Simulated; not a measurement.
## Na3BiO3, one structure, two calculations

Cell: a computed structure from the Materials Project (it need not be an observed phase), taken as it stands.

```cif
data_Na3BiO3
_symmetry_space_group_name_H-M 'I-43m'
_symmetry_Int_Tables_number 217
_cell_length_a 9.5927
_cell_length_b 9.5927
_cell_length_c 9.5927
_cell_angle_alpha 90.000
_cell_angle_beta 90.000
_cell_angle_gamma 90.000
loop_
_atom_site_label
_atom_site_type_symbol
_atom_site_symmetry_multiplicity
_atom_site_Wyckoff_symbol
_atom_site_fract_x
_atom_site_fract_y
_atom_site_fract_z
Na Na 24 g 0.5980 0.1232 0.1232
Bi Bi 8 c 0.3582 0.6418 0.3582
O O 24 g 0.1282 0.3574 0.1282
```

One atom of each set is listed; the run and its k-mesh use a cell of 28 atoms with edges of 8.31, 8.31, 8.31 Å.

First run. The numbers come from a DFT calculation (PBE, plane waves and PAW, scalar-relativistic, 420 eV cutoff, Γ-centred 4×4×4 k-points, Fermi–Dirac smearing 0.02 eV).

```csv
site,V_zz (10²¹ V/m²),η
Na,1.09,0.39
Bi,-37.0,0.00
O,7.91,0.01
```

Second run. The same atoms and settings, except that the functional is r2SCAN and the cutoff is 500 eV.

Problem. Given the first result, estimate the second.

Solution. 

| site | V_zz | η | change of V_zz |
| --- | --- | --- | --- |
| Na | 1.12 | 0.34 | +0.03 |
| Bi | -40.7 | 0.00 | -3.75 |
| O | 8.19 | 0.02 | +0.28 |

The largest change of V_zz is on Bi, from -37.0 to -40.7. In per cent, |V_zz| changes by +3 on Na, +10 on Bi, +3 on O (all sites that start above 0.5).

Spin–orbit coupling is left out, which by the program's warning shifts gradients at and beside heavy atoms such as Bi by some per cent, and by up to a factor of two.
For the second run: The largest force is 0.4 eV/Å, so the atoms aren't at the calculated equilibrium and relaxing them would move these values.

Cost: of two timed runs behind this (inputs of 28 atoms), the shorter needed 89 s of wall time and the longer 2.6 min, on one thread of Arm Neoverse V1. Launch command: `dft run input.yaml --threads 1 --pin off --max-ram 2560MiB --backend cpu --events-out ev --progress --plain --runs-dir out`. The hosts were shared, so the times are rough. The program was a development build.
